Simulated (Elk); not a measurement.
# Along the shortest RbAu bond

```
Rb Au
1.0
     4.10459    0.00000    0.00000
     0.00000    4.10459    0.00000
     0.00000    0.00000    4.10459
Rb Au
1 1
Direct
  0.50000 0.50000 0.50000
  0.00000 0.00000 0.00000
```

Atoms are numbered in the order listed.

Conventional cell: a = 4.105 Å, b = 4.105 Å, c = 4.105 Å, α = 90.00°, β = 90.00°, γ = 90.00°. Rb (atom 1) is surrounded by 8 Au at 3.55 Å. Au (atom 2) has 8 Rb at 3.55 Å as nearest neighbours.

Structure from Materials Project entry mp-30373 (possibly hypothetical), not relaxed further.

Spin–orbit coupling is left out, though it moves levels of the heavy atoms by tenths of an eV or more.

All numbers below come from DFT, PBE, all-electron APW+lo, Dirac cores, scalar-relativistic bands (Elk 11.2.3 with local patches).

The runs use a Γ-centred 7×7×7 k mesh, Fermi–Dirac smearing of 0.0136 eV, R·Kmax = 8 on the mean sphere radius, lmax = 10, no spin polarisation; local orbitals for empty d or f shells were added to the species files; no run of a second program bears this one out, and levels, gaps and moments can depend on Elk's basis and start.

The line runs from the nucleus of Rb1 to its nearest neighbour, Au2 or a periodic image of it, 3.555 Å away.

Sphere radii: Rb 2.60, Au 2.80 bohr.

The ELF can kink where the line crosses a sphere's surface.

Rows next to the minimum are withheld:

```
x (Å)  density (e/Å³)   ELF
0.120             349  0.30
0.301            48.3  0.74
0.482            5.59  0.20
0.663             2.3  0.57
0.843            1.19  0.83
1.024           0.552  0.79
1.205           0.246  0.54
2.289           0.281  0.35
2.470           0.564  0.37
2.651            1.29  0.44
2.832            3.44  0.58
3.012            9.88  0.61
3.193            35.9  0.33
3.374             400  0.60
```

Where is the density lowest on the line, and how low?

0.067 e/Å³, about 1.69 Å from Rb1, where the ELF is 0.05.

Run time: the Elk run behind this (2 atoms in its input) took 40 s of wall time on one thread of Arm Neoverse N1. Command: `OMP_NUM_THREADS=1 elk`. The host was shared with other jobs, which can slow a run.
